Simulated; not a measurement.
## CoF$_{2}$: pressure against volume

CoF$_{2}$, P4_2/mnm, a = 4.717 Å, c = 3.239 Å. The program: PBE, PAW, 420 eV, Γ-centred 8×8×12 mesh on 6 atoms, Gaussian smearing 0.02 eV; collinear spin, largest moment 2.6 μB. Shape and atoms are relaxed at each volume; pressure is positive in compression.

```tsv
V (Å³/atom)	P (GPa)
10.568	17.11
10.928	11.69
11.289	7.12
11.649	3.24
12.009	-0.02
12.370	-2.77
12.730	?
13.210	-7.24
```

Question: Take V0 = 12.009 Å³/atom, count pressures from its P0 = -0.02 GPa, fit the third-order Birch–Murnaghan form to the other rows, and predict the missing pressure.

Answer: With the Eulerian strain f = ½[(V0/V)^(2/3) − 1] and y = (P − P0)/[3f(1 + 2f)^(5/2)], the form is the line y = B0 + 1.5 B0 (B0′ − 4) f. Rows (f, y): 0.04448, 103.7; 0.03245, 102.8; 0.02104, 102.0; 0.01025, 100.8; -0.00978, 98.5; -0.03078, 91.6. Means f = 0.01128, y = 99.900; Σ(Δf)² = 0.003859, ΣΔfΔy = 0.5857; the slope is their ratio. y = 98.19 + 151.8 f GPa, so B0 = 98.2 GPa and B0′ = 4 + 2 × (151.8)/(3 × 98.19) = 5.03. At V = 12.730, f = -0.01906, y = 95.30 and P = -4.96 GPa. The run gave -5.03 GPa, so the fit is 0.07 GPa too high, within the rms miss on the fitted rows (0.11 GPa).

The state reached may not be the lowest one. The program reads another magnetic order as possibly lower. Moments started parallel, and an antiferromagnetic order may lie lower.

Cost: 8 runs of about 9.6 core-minutes in all, on AMD EPYC 9R45 (Zen 5) (shared hosts).